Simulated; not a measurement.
# Which state of CdNi3N comes out lowest in this cell?

The cell (5 atoms) is CdNi3N as a measured crystal structure (space group Pm-3m). Source: COD entry 1563188; it may be a high-temperature, high-pressure or metastable form.

```yaml
crystal:
  lattice:
    - [3.84830, 0.00000, 0.00000]
    - [0.00000, 3.84830, 0.00000]
    - [0.00000, 0.00000, 3.84830]
  atoms:
    - { symbol: Cd, position: [0.00000, 0.00000, 0.00000] }
    - { symbol: Ni, position: [0.00000, 0.50000, 0.50000] }
    - { symbol: Ni, position: [0.50000, 0.00000, 0.50000] }
    - { symbol: Ni, position: [0.50000, 0.50000, 0.00000] }
    - { symbol: N, position: [0.50000, 0.50000, 0.50000] }
```

Atoms are numbered from 1 in the order listed.

Method: DFT, PBE, PAW, plane waves, scalar-relativistic in a development build ahead of 0.2.0.

```
Plane-wave cutoff : 420 eV
k-point mesh      : 6×6×6 (Γ-centred)
Occupations       : Gaussian smearing, 0.03 eV
Valence electrons : 79
```

Orders that need a larger cell or non-collinear spins weren't tried.

“Plain SCF” means no search for lower states.

Which state comes out lowest among 15 converged runs with various starts and settings? Give the order, the site moments and the gap.

Weakly magnetic, site moments Ni2 0.03, Ni3 0.03, Ni4 0.03 μB, total 0.12 μB per cell, no gap on the k-mesh.

Machine: 2 threads of Arm Neoverse V1, with other jobs on the host.

Estimate the wall time and peak memory of the run “opposed moments +-+, plain SCF [Ni2 2.00, Ni3 -2.00, Ni4 2.00 μB]” on this machine.

12 s, 0.46 GiB (17 iterations, 40 k-points after symmetry).
